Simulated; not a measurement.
# ZrPbO3: band structure with HSE06

Crystal: ZrPbO3.

```
Pb Zr O
1.0
     4.20893    0.00000    0.00000
     0.00000    4.20893    0.00000
     0.00000    0.00000    4.20893
Pb Zr O
1 1 3
Direct
  0.50000 0.50000 0.50000
  0.00000 0.00000 0.00000
  0.00000 0.50000 0.00000
  0.00000 0.00000 0.50000
  0.50000 0.00000 0.00000
```

The cell is a database's computed one.

* Program: an electronic-structure code
* Task: band structure
* Functional: HSE06
* Potentials or basis: built-in PAW
* Cutoff: 420 eV (not typed: the program's choice for these potentials)
* k mesh: 4 × 4 × 4
* Occupations: fermi-dirac, width 0.05 eV
* Spin: no spin polarisation
* Path: [["G", "X", "M", "G", "R", "X"], ["M", "R"]]
* Points for each segment of the path: 4

```json
{
  "Pressure": "-6.7 GPa",
  "Band gap on the k mesh": "3.47 eV, direct",
  "Band gap along the path": "3.47 eV, direct"
}
```

Levels at the corners of the path, in eV from the valence-band top:
| point | band 20 | band 21 | band 22 | band 23 | band 24 | band 25 |
| --- | --- | --- | --- | --- | --- | --- |
| Γ | -0.64 | -0.64 | -0.64 | 5.06 | 5.06 | 5.06 |
| X | -0.65 | -0.65 | 0.00 | 3.47 | 5.12 | 6.31 |
| M | -1.56 | -1.14 | -0.02 | 5.50 | 5.56 | 5.56 |
| Γ | -0.64 | -0.64 | -0.64 | 5.06 | 5.06 | 5.06 |
| R | -0.04 | -0.04 | -0.04 | 6.89 | 6.89 | 6.89 |
| X | -0.65 | -0.65 | 0.00 | 3.47 | 5.12 | 6.31 |
| M | -1.56 | -1.14 | -0.02 | 5.50 | 5.56 | 5.56 |
| R | -0.04 | -0.04 | -0.04 | 6.89 | 6.89 | 6.89 |

Run time: 34 s on 1 × NVIDIA H100 80GB HBM3 with 2 threads of AMD EPYC 7R13 Processor (Zen 3) (shared host), peak memory 2.3 GiB.

Caveat: the pressure holds a Pulay correction of +0.4 GPa for the finite cutoff; spin-orbit coupling is left out, which as a rule narrows the gap of such compounds by several tenths of an eV; the PAW data sets come from PBE, with cores solved anew for the run's functional, which leaves a small shift of forces and pressure; the thresholds are loose for stress.
